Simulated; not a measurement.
**KSnSb (P6_3mc) under strain**

KSnSb (started from an entry of an open crystallographic database), relaxed with r2SCAN. The symmetry is P6_3mc (No. 186, hexagonal); a = 4.416 Å, c = 13.095 Å in the conventional setting, 36.85 Å³ an atom. K is surrounded by 4 Sb at 3.56–4.06 Å and 3 Sn at 3.68 Å; Sn is surrounded by 3 Sb at 2.92 Å and 3 K at 3.68 Å; Sb is surrounded by 3 Sn at 2.92 Å and 4 K at 3.56–4.06 Å.

The axes x, y and z are those of this cell:
```
CELL_PARAMETERS angstrom
4.41575 0.00000 0.00000
-2.20787 3.82415 0.00000
0.00000 0.00000 13.09453
ATOMIC_POSITIONS crystal
K 0.33333 0.66667 0.70218
K 0.66667 0.33333 0.20218
Sn 0.00000 0.00000 0.00002
Sn 0.00000 0.00000 0.50002
Sb 0.33333 0.66667 0.39190
Sb 0.66667 0.33333 0.89190
```

Unstrained: With r2SCAN the valence top lies at Γ–K (0.11 of the way from Γ) and the conduction bottom at Γ, 0.541 eV higher; the smallest vertical gap, at Γ, is 0.566 eV. With HSE06 the valence top lies at Γ–K (0.11 of the way from Γ) and the conduction bottom at Γ, 0.671 eV higher; the smallest vertical gap, at Γ, is 0.690 eV. Least and direct gap differ so little that the kind isn't settled. Meshes: r2SCAN 6×6×2, HSE06 6×6×2. Strains are changes of length per length. After each strain the atoms were relaxed again with r2SCAN in this cell and within any symmetry left, so distortions that break it or need a larger cell weren't tested; points keep the names that they have in the unstrained zone. Calculated for a static, non-magnetic cell.

Changes of the least gap in eV (an overlap counts as a negative gap):
```tsv
strain	volume change (%)	space group	r2SCAN	HSE06	energy rise, r2SCAN (meV/atom)
uniaxial -0.97 % along z	-1.0	P6_3mc	-0.017	-0.018	0.3
isotropic +5.31 % on every length	+16.8	P6_3mc	-0.239	-0.312	59.6
epitaxial +3.71 % in the xy plane, free normal strain -3.43 %	+3.9	P6_3mc	-0.142	-0.216	14.6
```

Uniaxial -0.97 % along z, other directions held. HSE06: the gap goes from 0.671 to 0.654 eV (-0.018 eV). Stress change with r2SCAN, compression positive: xx +0.14, yy +0.14, zz +0.33 GPa.

Isotropic +5.31 % on every length. HSE06: the gap goes from 0.671 to 0.360 eV (-0.312 eV); the edges go from Γ–K (0.11) → Γ to Γ–K (0.19) → Γ. Stress change with r2SCAN, compression positive: xx -2.88, yy -2.88, zz -2.15 GPa.

Epitaxial +3.71 % in the xy plane, free normal strain -3.43 %. HSE06: the gap goes from 0.671 to 0.455 eV (-0.216 eV); the edges go from Γ–K (0.11) → Γ to Γ–K (0.18) → Γ. Stress change with r2SCAN, compression positive: xx -1.62, yy -1.62, zz +0.06 GPa.

Spin-orbit coupling is left out, which matters wherever the heavy atoms make up the band edges.

Where an edge lies off the special points, it is a point of the mesh or the k point where a search put PBE's edge or least direct gap, reused for the other functionals, whose own edges may lie a little apart.

The meshes of the hybrids are coarse, so their gaps aren't converged to the digits shown.

Wall times with 6 atoms in the input: r2SCAN single point (4 runs), 11 to 13 s each; HSE06 single point (4 runs), 4.3 to 5.3 min each. They ran on 4 threads of Arm Neoverse V1. Launch command: `dft run input.yaml --threads 4 --pin off --max-ram 4608MiB --backend cpu --events-out ev --progress --plain --runs-dir out`. This isn't a like-for-like benchmark. The hosts were shared with other jobs. The program was a development build.
